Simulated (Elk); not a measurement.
## AgBr with the speed of light scaled

```yaml
crystal:
  lattice:
    - [0.00000, 2.87015, 2.87015]
    - [2.87015, 0.00000, 2.87015]
    - [2.87015, 2.87015, 0.00000]
  atoms:
    - { symbol: Ag, position: [0.00000, 0.00000, 0.00000] }
    - { symbol: Br, position: [0.50000, 0.50000, 0.50000] }
```

The cell is entry 1509151 of the Crystallography Open Database, unrelaxed; the entry departs somewhat from later or room-temperature determinations.

Computed with Elk 11.2.3 (with local patches); functional PBEsol, scalar-relativistic. Settings: a Γ-centred 10×10×10 k mesh, Fermi–Dirac smearing of 0.054 eV, R·Kmax = 7.5, lmax = 8, sphere radii Ag 2.67, Br 2.47 bohr, no spin polarisation. Methods: all-electron APW+lo with Dirac cores.

The Elk basis is close to the shipped one, so empty levels can be off by a tenth of an eV or more.

The speed of light is multiplied by the factor in the first column at a fixed cell: 100 is the non-relativistic limit, and factors under 1 make relativity stronger than in nature. Core levels are depths below the Fermi level (valence top where gapped); d and s states are counted within 12 eV under the Fermi level.

```tsv
c/c0	gap (eV)	Ag 3s (eV)	Ag 3p splitting (eV)	centre of filled d (eV)	filled s in the sphere (e)	sphere electrons − Z, Ag
0.75	0.00	712.0	58.76	-2.58	0.30	-1.072
1	?	677.8	?	-2.88	0.25	-1.078
3	1.32	643.6	3.20	-3.44	0.21	-1.079
100	1.42	639.6	0.00	-3.51	0.21	-1.079
```

Q: Give the missing entry: row "1", column "Ag 3p splitting (eV)".

A: 30.92.

Q: What belongs in the row "1", column "gap (eV)"?

A: 0.50.

Q: One more run gave gap (eV) = 1.20, Ag 3s (eV) = 648.6, Ag 3p splitting (eV) = 7.28, centre of filled d (eV) = -3.36, filled s in the sphere (e) = 0.22, sphere electrons − Z, Ag = -1.079. By which factor was the speed of light scaled?

A: 2. The s level of the table deepens steadily as c falls, which places it among the rows.

Q: How does the Ag 3p splitting scale with c?

A: From c/c0 = 0.75 to 3 it falls from 58.76 to 3.20 eV, a power of c^-2.10. First-order theory gives c^−2; the excess comes from higher orders in (Z/c)², which pull the p1/2 state in.

Time and hardware: 4 timed runs behind this (inputs of 2 atoms) took 39 to 41 s of wall time each, on one thread of Arm Neoverse N1. Launch command: `OMP_NUM_THREADS=1 elk`. The hosts were shared with other jobs, which can slow a run.
